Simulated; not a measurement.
## How the vibrations of Ni$_{3}$Ge change with volume

Computed with an electronic-structure code, DFT PBE, scalar-relativistic, plane waves, PAW. Plane waves to 420 eV; Γ-centred k mesh 12×12×12; Fermi-Dirac smearing of 0.15 eV. No spin polarisation. Phonons by linear response, acoustic sum rule imposed.

Relaxed structure:
```
Ni Ge
1.0
     3.58043    0.00000    0.00000
     0.00000    3.58043    0.00000
     0.00000    0.00000    3.58043
Ni Ge
3 1
Direct
  0.50000 0.00000 0.50000
  0.00000 0.50000 0.50000
  0.50000 0.50000 0.00000
  0.00000 0.00000 0.00000
```

In a metal, frequencies depend on the k mesh and the smearing, soft modes most. Spin polarisation was left out, and a magnetic state may lie lower.

Cells at 0.98 and 1.02 times the equilibrium volume were relaxed in shape and atoms as far as symmetry leaves them free; γ = −d ln ν / d ln V, modes matched by rank.

Problem. Give the optical frequencies at Γ (cm⁻¹) at the three volumes and the mode Grüneisen parameters.

Solution.
| 0.98 V | V | 1.02 V | γ | degeneracy |
| --- | --- | --- | --- | --- |
| 169 | 161 | 153 | 2.47 | 3 |
| 189 | 180 | 172 | 2.48 | 3 |
| 291 | 278 | 266 | 2.26 | 3 |

Problem. What pressures hold the two strained cells, and what bulk modulus follows?

Solution. 3.99 GPa at 0.98 V and -3.54 GPa at 1.02 V, so B = −dP/d ln V ≈ 188 GPa.

Wall time of the runs, where recorded: PBE single point (2 runs, 4 atoms), 3.5 to 4.3 s each; PBE cell relaxation (4 atoms), 16 s; PBE phonon run (3 runs), 2.3 to 2.6 min each. They ran on 2 threads of Arm Neoverse V2. Each time covers all that its run computed. The hosts were shared with other jobs. The program was a development build.
